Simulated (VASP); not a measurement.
Set up this calculation in VASP 6.6.1, as the native input.

```
Task                   : band structure
Functional             : LDA
Potentials or basis    : VASP PAW LDA potentials, release 64 (Sn_d, S)
Cutoff                 : 520 eV
k mesh                 : 8 × 8 × 8
Occupations            : gaussian, width 0.02 eV
Spin                   : no spin polarisation
Ladder                 : free
Further INCAR settings : ALGO = Fast; EDIFF = 1e-07; NBANDS = 28
```

SnS:

```xyz
4
Lattice="2.0740 -5.7400 0.0000 2.0740 5.7400 0.0000 0.0000 0.0000 4.1770" Properties=species:S:1:pos:R:3 pbc="T T T"
Sn    2.0740    4.3624    3.1327
Sn    2.0740   -4.3624    1.0442
S     2.0740    1.7335    3.1327
S     2.0740   -1.7335    1.0442
```

Measurements of this composition are mostly on another form, of space group No. 62.

The input as run:

POSCAR

```
SnS
1.0
    2.0740000000     -5.7400000000      0.0000000000
    2.0740000000      5.7400000000      0.0000000000
    0.0000000000      0.0000000000      4.1770000000
Sn S
2 2
Direct
    0.1200000000      0.8800000000      0.7500000000
    0.8800000000      0.1200000000      0.2500000000
    0.3490000000      0.6510000000      0.7500000000
    0.6510000000      0.3490000000      0.2500000000
```

INCAR.step1

```
ALGO     = Fast           # electronic algorithm
EDIFF    = 1E-7           # SCF threshold, eV
ENCUT    = 520            # plane-wave cutoff, eV
ISIF     = 2              # what is computed and relaxed
ISMEAR   = 0              # smearing method
LASPH    = T              # aspherical terms in the spheres
LCHARG   = T              # write CHGCAR
LREAL    = F              # projectors in reciprocal space
LWAVE    = F              # write WAVECAR
NBANDS   = 28             # bands
NELM     = 60             # most SCF steps
PREC     = Accurate       # precision mode
SIGMA    = 0.02           # smearing width, eV
```

KPOINTS.step1

```
k-points
0
Gamma
  8 8 8
```

INCAR.step2

```
ALGO     = Fast           # electronic algorithm
EDIFF    = 1E-7           # SCF threshold, eV
ENCUT    = 520            # plane-wave cutoff, eV
ICHARG   = 11             # starting density
ISIF     = 2              # what is computed and relaxed
ISMEAR   = 0              # smearing method
LASPH    = T              # aspherical terms in the spheres
LCHARG   = F              # write CHGCAR
LREAL    = F              # projectors in reciprocal space
LWAVE    = F              # write WAVECAR
NBANDS   = 28             # bands
NELM     = 60             # most SCF steps
PREC     = Accurate       # precision mode
SIGMA    = 0.05           # smearing width, eV
```

KPOINTS.step2

```
path GXSRAZGYX1A1TY,ZT
15
line-mode
reciprocal
 0.0000000000  0.0000000000  0.0000000000  G
 0.2826387658  0.2826387658  0.0000000000  X

 0.2826387658  0.2826387658  0.0000000000  X
 0.0000000000  0.5000000000  0.0000000000  S

 0.0000000000  0.5000000000  0.0000000000  S
 0.0000000000  0.5000000000  0.5000000000  R

 0.0000000000  0.5000000000  0.5000000000  R
 0.2826387658  0.2826387658  0.5000000000  A

 0.2826387658  0.2826387658  0.5000000000  A
 0.0000000000  0.0000000000  0.5000000000  Z

 0.0000000000  0.0000000000  0.5000000000  Z
 0.0000000000  0.0000000000  0.0000000000  G

 0.0000000000  0.0000000000  0.0000000000  G
-0.5000000000  0.5000000000  0.0000000000  Y

-0.5000000000  0.5000000000  0.0000000000  Y
-0.2826387658  0.7173612342  0.0000000000  X1

-0.2826387658  0.7173612342  0.0000000000  X1
-0.2826387658  0.7173612342  0.5000000000  A1

-0.2826387658  0.7173612342  0.5000000000  A1
-0.5000000000  0.5000000000  0.5000000000  T

-0.5000000000  0.5000000000  0.5000000000  T
-0.5000000000  0.5000000000  0.0000000000  Y

 0.0000000000  0.0000000000  0.5000000000  Z
-0.5000000000  0.5000000000  0.5000000000  T
```

Potentials or basis: VASP PAW LDA potentials, release 64 (Sn_d, S).

Run with:

```bash
$ cat potpaw_LDA.64/Sn_d/POTCAR potpaw_LDA.64/S/POTCAR > POTCAR
$ cp INCAR.step1 INCAR
$ cp KPOINTS.step1 KPOINTS
$ mpirun -np 1 vasp_std > vasp.out
$ cp INCAR.step2 INCAR
$ cp KPOINTS.step2 KPOINTS
$ mpirun -np 1 vasp_std > vasp.out
```

It gave:

The band gap on the k mesh is 0.67 eV, indirect (least direct gap 1.11 eV). The band gap along the path is 0.53 eV, indirect (least direct gap 0.55 eV).

Caveat: the log is that of the step along the path at fixed density, whose energy, stress, charges and moments have no meaning; spin-orbit coupling is left out, which moves the levels of the heavy elements; the mesh misses the band edges, which the band path finds closer together; the cell was measured hot, at 905 K.

Wall time 8.8 min on 1 thread of Intel(R) Xeon(R) 6975P-C (Granite Rapids), with other jobs on the host, peak memory 0.48 GiB.
